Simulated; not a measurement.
## GaAs, one cell by several methods

```xyz
2
Lattice="-0.0565 2.7986 2.7986 2.7986 -0.0565 2.7986 2.7986 2.7986 -0.0565" Properties=species:S:1:pos:R:3 pbc="T T T"
Ga    0.0000    0.0000    0.0000
As    4.1555    4.1555    4.1555
```

Atoms are numbered in the order listed.

The conventional cell has a = 4.038 Å, b = 4.038 Å, c = 9.597 Å, α = 90.00°, β = 90.00°, γ = 120.00°. Ga (atom 1) is surrounded by 4 As at 2.40 to 2.46 Å. As (atom 2) has 4 Ga at 2.40 to 2.46 Å as nearest neighbours.

The cell is COD entry 9008845, as deposited and not checked against the literature; nothing was relaxed. The listed cell was then made from it by scaling, straining or moving an atom.

Levels of theory: DFT, LDA, PAW with the program's default frozen-core files, scalar-relativistic; DFT, LDA, all-electron PAW with datasets made for the crystal, scalar-relativistic; DFT, LDA, all-electron LAPW, scalar-relativistic.

For PAW: a Γ-centred 10×10×10 k mesh, Fermi–Dirac smearing of 0.08 eV, cutoff 420 eV, no spin polarisation; the PAW files were made with PBE, and the program remakes their frozen cores for this functional. The crystal-made all-electron datasets (AE datasets) take a cutoff of 220 eV at this cell. LAPW targets a basis error of 1 meV/atom. The runs share mesh, smearing and spin set-up. Plane-wave (PAW) pressures include the program's estimate of the Pulay term.

Stress and pressure are positive in compression.

The change that made this cell: equal xy, yz and zx engineering shear strains of -2 %.

| quantity | PAW | AE datasets | LAPW |
| --- | --- | --- | --- |
| pressure (GPa) | -1.73 | -1.71 | -1.70 |
| stress yz (GPa) | 1.54 | 1.53 | 1.53 |
| stress xz (GPa) | 1.54 | 1.53 | 1.53 |
| stress xy (GPa) | 1.54 | 1.53 | 1.53 |
| force on Ga1, x (eV/Å) | 0.151 | 0.151 | 0.151 |
| force on As2, x (eV/Å) | -0.151 | -0.151 | -0.151 |
| band gap (eV) | 0.264 | 0.263 | 0.263 |
| field gradient Vzz at Ga1 (10²¹ V/m²) | -1.71 | -1.70 | – |
| field gradient Vzz at As2 (10²¹ V/m²) | -1.71 | -1.71 | – |

Run times: 3 timed runs behind this (inputs of 2 atoms) needed 6.3 to 42 s of wall time each, on one thread of Intel Xeon Platinum 8488C (Sapphire Rapids). Launch command: `dft run input.yaml --threads 1 --pin off --max-ram 3072MiB --backend cpu --events-out ev --progress --plain --runs-dir out`. The hosts were shared, so the times are rough. The program was a development build.
